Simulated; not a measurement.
# MgSc under compression and expansion

```yaml
crystal:
  lattice:
    - [3.59645, 0.00000, 0.00000]
    - [0.00000, 3.59645, 0.00000]
    - [0.00000, 0.00000, 3.59645]
  atoms:
    - { symbol: Mg, position: [0.00000, 0.00000, 0.00000] }
    - { symbol: Sc, position: [0.50000, 0.50000, 0.50000] }
```

Conventional cell: a = 3.596 Å, b = 3.596 Å, c = 3.596 Å, α = 90.00°, β = 90.00°, γ = 90.00°. Around Mg (atom 1) lie 8 Sc at 3.11 Å. Sc (atom 2) has 8 Mg at 3.11 Å as nearest neighbours.

The cell is the one relaxed in the Materials Project (mp-1174), not relaxed further here; entries there can be hypothetical.

Spin polarisation is left out, and whether a magnetic state lies lower isn't shown here.

Levels of theory: DFT, r2SCAN, all-electron LAPW, scalar-relativistic; DFT, r2SCAN, PAW with the program's default frozen-core files, scalar-relativistic.

For LAPW: a Γ-centred 11×11×11 k mesh, Fermi–Dirac smearing of 0.03 eV, basis error target 1 meV/atom, no spin polarisation. PAW takes a cutoff of 500 eV at this cell (files made with PBE, cores remade for this functional). The runs share mesh, smearing and spin set-up. Plane-wave (PAW) pressures include the program's estimate of the Pulay term.

The cell above is scaled evenly, with fractional coordinates and shape held.

```json
{"V/V(cell)": "0.9600", "V (Å³/atom)": "22.329", "P, LAPW (GPa)": "2.36", "P, PAW (GPa)": "2.37", "free energy over the lowest listed, PAW (meV/atom)": "6.9"}
{"V/V(cell)": "0.9800", "V (Å³/atom)": "22.794", "P, LAPW (GPa)": "1.15", "P, PAW (GPa)": "1.16", "free energy over the lowest listed, PAW (meV/atom)": "1.8"}
{"V/V(cell)": "1.0000", "V (Å³/atom)": "23.259", "P, LAPW (GPa)": "0.06", "P, PAW (GPa)": "0.06", "free energy over the lowest listed, PAW (meV/atom)": "0.0"}
{"V/V(cell)": "1.0200", "V (Å³/atom)": "23.724", "P, LAPW (GPa)": "?", "P, PAW (GPa)": "?", "free energy over the lowest listed, PAW (meV/atom)": "?"}
{"V/V(cell)": "1.0400", "V (Å³/atom)": "24.189", "P, LAPW (GPa)": "-1.86", "P, PAW (GPa)": "-1.85", "free energy over the lowest listed, PAW (meV/atom)": "5.3"}
```

Problem. Fill in the row V/V(cell) = 1.0200.

Solution. P, LAPW (GPa) = -0.94, P, PAW (GPa) = -0.94, free energy over the lowest listed, PAW (meV/atom) = 1.3.

Problem. What do Birch–Murnaghan fits to the pressures give?

Solution. LAPW: V0 = 23.28 Å³/atom, B0 = 52 GPa, B0′ = 3.6; PAW: V0 = 23.29 Å³/atom, B0 = 52 GPa, B0′ = 3.6.

PAW's V0 lies 0.02 % from the all-electron value and its B0 -0.1 %. Symmetry fixes shape and coordinates here, so this is the relaxed modulus.

Time and hardware: 9 timed runs behind this (inputs of 2 atoms) took 6.2 to 15 s of wall time each (median 6.9 s), on one thread (processor not recorded). Launch command: `dft run input.yaml --threads 1 --pin off --max-ram 2048MiB --backend cpu --events-out ev --progress --plain --runs-dir out`. The program was a development build.
